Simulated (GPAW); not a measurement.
The system is PbO (Litharge).

```
Pb O
1.0
     3.99000    0.00000    0.00000
     0.00000    3.99000    0.00000
     0.00000    0.00000    5.01000
Pb O
2 2
Cartesian
  1.9950 0.0000 3.8076
  0.0000 1.9950 1.2024
  1.9950 1.9950 0.0000
  0.0000 0.0000 0.0000
```

Base run:

| Quantity | Value |
| --- | --- |
| Program | GPAW 26.7.0 |
| Functional | TB-mBJ |
| Potentials or basis | GPAW PAW data sets for LDA (gpaw-data 1.2.1) |
| Cutoff | 800 eV |
| Basis | pw |
| k mesh | 4 × 4 × 4 |
| Occupations | fermi-dirac, width 0.05 eV |
| Spin | no spin polarisation |

Its results: band gap on the k mesh 1.63 eV, indirect (least direct gap 3.00 eV).

The run is repeated on the same cell with these changes: functional from TB-mBJ to GLLB-SC; potentials or basis from GPAW PAW data sets for LDA (gpaw-data 1.2.1) to the program's PAW data sets (release 1.2.1) made for this functional. What comes out?

Band gap on the k mesh with the derivative discontinuity 2.44 eV.

Caveats: a model potential gives levels but no total energy; spin-orbit coupling is left out, which as a rule narrows the gap of such compounds by several tenths of an eV; the GLLB-SC gap is the Kohn-Sham gap of the path plus the derivative discontinuity (some runs).

A k mesh can miss the band edges.

Wall time of the runs with 4 atoms in the input: GLLB-SC band structure, 2.6 min; TB-mBJ single point, 3.2 min. They ran on one thread of Intel Xeon 6975P-C (Granite Rapids). The times give a sense of scale, and aren't a controlled comparison. The hosts were shared, so the times are rough.
